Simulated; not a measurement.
A run of the program is set up as follows.

File input.yaml:

```yaml
crystal:
  lattice:
    - [3.64299258, 0.0, 0.0]
    - [0.0, 2.241891455, 3.00195004]
    - [0.0, -2.241891455, 3.00195004]
  atoms:
    - { symbol: Gd, position: [0.0, 0.00388472, 0.00388472], spin: 7.0 }
    - { symbol: Co, position: [0.5, 0.38828412, 0.38828412], spin: 2.0 }
    - { symbol: C, position: [0.5, 0.54313322, 0.84968538] }
    - { symbol: C, position: [0.5, 0.84968538, 0.54313322] }
hamiltonian:
  xc: pbe
  pseudopotentials: { kind: paw }
magnetization:
  spin_polarized: true
kpoints:
  mp_grid: { grid: [7, 7, 7] }
scf:
  occupations: { method: fermi_dirac, width: 0.05 }
output:
  forces: true
  stress: true
  eigenvalues: true
  write_density: true
  write_potential: true
  elf: true
  volumetric_format: npy
```

Potentials or basis: built-in PAW.

The run is started by

```bash
$ dft run input.yaml --threads 2 --pin off --max-ram 5120MiB --backend cpu --events-out ev --progress --plain --runs-dir out
```

**Question.** Estimate the absolute moment.

**Answer.** 7.09 μB per cell.

**Question.** Estimate the net moment.

**Answer.** 6.98 μB per cell.

**Question.** Estimate the site moments.

**Answer.** Gd +6.86; Co +0.00; C -0.01 μB.

Stress tensor (GPa, compression positive):
```
0.99 0.00 0.00
0.00 3.08 0.00
0.00 0.00 1.56
```

Caveat: spin-orbit coupling is left out, which moves the levels of the heavy elements; without U or exact exchange the f levels are misplaced, which can close gaps and shift moments and volumes. The state reached can hang on the start; a lower one may exist.

Time and hardware: the PBE single point behind this (4 atoms in its input) took 29 s on 2 threads of Arm Neoverse V1, with a peak memory of 0.56 GiB. The host was shared with other jobs. The program was a development build.
